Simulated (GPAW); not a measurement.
Write an ASE script for GPAW 26.7.0 that does the following.

```
Task                      : band structure
Functional                : PBEsol
Potentials or basis       : PAW data sets generated in the run's folder for this functional
Cutoff                    : 600 eV
Basis                     : pw
k mesh                    : 10 × 10 × 6
Occupations               : fermi-dirac, width 0.05 eV
Spin                      : spin-orbit coupling, no magnetisation
Maxiter                   : 150
Band path                 : GXSRAZGYX1A1TY,ZT
Band points               : 60
spin axis theta (degrees) : 0
spin axis phi (degrees)   : 0
Soc after scf             : second variation
```

TaTi:

```
CELL_PARAMETERS angstrom
1.63288 -2.29749 0.00000
1.63288 2.29749 0.00000
0.00000 0.00000 4.68413
ATOMIC_POSITIONS crystal
Ta 0.00000 0.00000 0.00000
Ti 0.50000 0.50000 0.50000
```

The cell comes from a database or a generator and needn't be the stable form of this composition.

The input as run:

run.py

```python
import numpy as np
from ase import Atoms
from ase.dft.bandgap import bandgap
from ase.io import write
from ase.units import GPa
from gpaw import GPAW, PW, setup_paths
from gpaw.spinorbit import soc_eigenstates

setup_paths.insert(0, '.')

atoms = Atoms(['Ta', 'Ti'],
              cell=[[1.632875675, -2.29749265, 0.0],
                    [1.632875675, 2.29749265, 0.0],
                    [0.0, 0.0, 4.68412869]],
              scaled_positions=[[0.0, 0.0, 0.0],
                                [0.5, 0.5, 0.5]],
              pbc=True)

calc = GPAW(mode=PW(600),
            xc='PBEsol',
            kpts={'size': (10, 10, 6), 'gamma': True},
            occupations={'name': 'fermi-dirac', 'width': 0.05},
            nbands=25,
            convergence={'density': 1e-05, 'energy': 1e-05},
            maxiter=150,
            txt='gpaw.txt')
atoms.calc = calc
energy = atoms.get_potential_energy()
forces = atoms.get_forces()
stress = atoms.get_stress()
calc.write('gs.gpw')
write('result.traj', atoms)
print(f'Energy: {energy:.6f} eV')
print('Forces (eV/A):')
print(forces.round(4))
print('Stress (GPa):', (stress / GPa).round(3))
print('Fermi level:', round(calc.get_fermi_level(), 4), 'eV')
print(f'Gap: {bandgap(calc)[0]:.4f} eV, direct: {bandgap(calc, direct=True)[0]:.4f} eV')

path = atoms.cell.bandpath('GXSRAZGYX1A1TY,ZT', npoints=60, eps=1e-4)
bs_calc = calc.fixed_density(kpts=path, symmetry='off', nbands=37,
                             convergence={'bands': 'CBM+6.0', 'eigenstates': 1e-6}, txt='bands.txt')
bs = bs_calc.band_structure()
bs.write('bs.json')
print(f'Gap on the path: {bandgap(bs_calc)[0]:.4f} eV')

soc = soc_eigenstates(bs_calc, theta=0, phi=0)
np.savetxt('soc_bands.dat', soc.eigenvalues(), fmt='%.4f')
mesh = soc_eigenstates('gs.gpw', theta=0, phi=0)
np.savetxt('soc_mesh.dat', mesh.eigenvalues(), fmt='%.4f')
print('Fermi level with spin-orbit coupling:', round(mesh.fermi_level, 4), 'eV')
```

Potentials or basis: PAW data sets generated in the run's folder for this functional, pw.

The run is started by

```sh
$ gpaw-setup -f PBEsol Ta Ti
$ OMP_NUM_THREADS=1 python run.py
```

Results of the run:

```yaml
Pressure: -4.4 GPa
Band_gap_along_the_path: none (metal or under the smearing width)
```

Caveat: spin-orbit coupling was added after a scalar SCF, so levels and gaps hold it while energy, forces, pressure and moments don't; this program's spin-orbit splittings come out too wide for heavy elements.

Wall time 72 s on 1 thread of Arm Neoverse V2 (shared host), peak memory 0.38 GiB.
